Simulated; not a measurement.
B2O3 (Cmc2_1) from a database of computed structures, relaxed with r2SCAN. Space group Cmc2_1 (No. 36), orthorhombic; conventional cell a = 7.808 Å, b = 4.617 Å, c = 4.132 Å, 7.45 Å³ an atom. B is surrounded by 4 O at 1.38–1.51 Å; O is surrounded by 2 B at 1.38 Å; O is surrounded by 3 B at 1.49–1.51 Å.

```
B O
1.0
     3.90416   -2.30845    0.00000
     3.90416    2.30845    0.00000
     0.00000    0.00000    4.13202
B O
4 6
Direct
  0.32418 0.00592 0.43220
  0.67582 0.99408 0.93220
  0.00592 0.32418 0.93220
  0.99408 0.67582 0.43220
  0.24535 0.75465 0.49971
  0.75465 0.24535 0.99971
  0.66049 0.92124 0.58165
  0.33951 0.07876 0.08165
  0.92124 0.66049 0.08165
  0.07876 0.33951 0.58165
```

The questions ask for values computed with a PAW code on this geometry. Calculated for a static, non-magnetic cell.

**Question.** What gap does LDA give, and where are the band edges?

**Answer.** With LDA the valence top lies at k = (-0.109, 0.109, 0.370) and the conduction bottom at Γ, 8.37 eV higher; the smallest vertical gap, at Γ, is 8.70 eV.

**Question.** What does r2SCAN give for the gap (6×6×6 mesh)?

**Answer.** The r2SCAN gap is indirect, 9.36 eV (k = (-0.109, 0.109, 0.370) to Γ), below the direct gap of 9.66 eV at Γ. The gap differs by +0.99 eV from LDA's.

**Question.** How does the gap change from LDA to HSE06 (6×6×6)?

**Answer.** The HSE06 gap is indirect, 10.63 eV (k = (-0.109, 0.109, 0.370) to Γ), below the direct gap of 10.89 eV at Γ. The gap differs by +2.26 eV from LDA's.

**Question.** Estimate the gap with PBE0 on 6×6×6.

**Answer.** PBE0 gives an indirect gap of 11.40 eV, from k = (-0.109, 0.109, 0.370) to Γ; the least direct gap is 11.65 eV at Γ. The gap differs by +3.03 eV from LDA's.

**Question.** What fraction of exact exchange does the dielectric-dependent hybrid take (1/ε∞ of PBE, averaged over directions)?

**Answer.** 0.332.

**Question.** What do these levels agree on?

**Answer.** Among these functionals the gap stays indirect.

Where an edge lies off the special points, it is a point of the mesh or the k point where a search put PBE's edge or least direct gap, reused for the other functionals, whose own edges may lie a little apart.

Coordinates of k points refer to the reciprocal vectors of the primitive cell of the runs.

The meshes of the hybrids are coarse, so their gaps aren't converged to the digits shown.

PBE's own run along the path (8.65 eV) came before the search for the edges and missed one, so it isn't listed. Set aside, since their points miss a band edge that the other levels read or their mesh is too coarse: LC-ωPBE.

Run times: 9 timed runs behind this (inputs of 10 atoms) needed 4.1 s to 5.5 min of wall time each (median 43 s), on 4 threads of Intel Xeon at 2.7 GHz. Of these: LDA single point, 4.1 s; PBE band structure, 8.6 s; r2SCAN single point, 8.6 s; r2SCAN relaxation, 43 s; HSE06 single point, 4.3 min; PBE0 single point, 4.6 min. Launch command: `dft run input.yaml --threads 4 --pin off --max-ram 7372MiB --backend cpu --events-out ev --progress --plain --runs-dir out`. The times give a sense of scale, and aren't a controlled comparison. The hosts were shared, and the program was a development build.
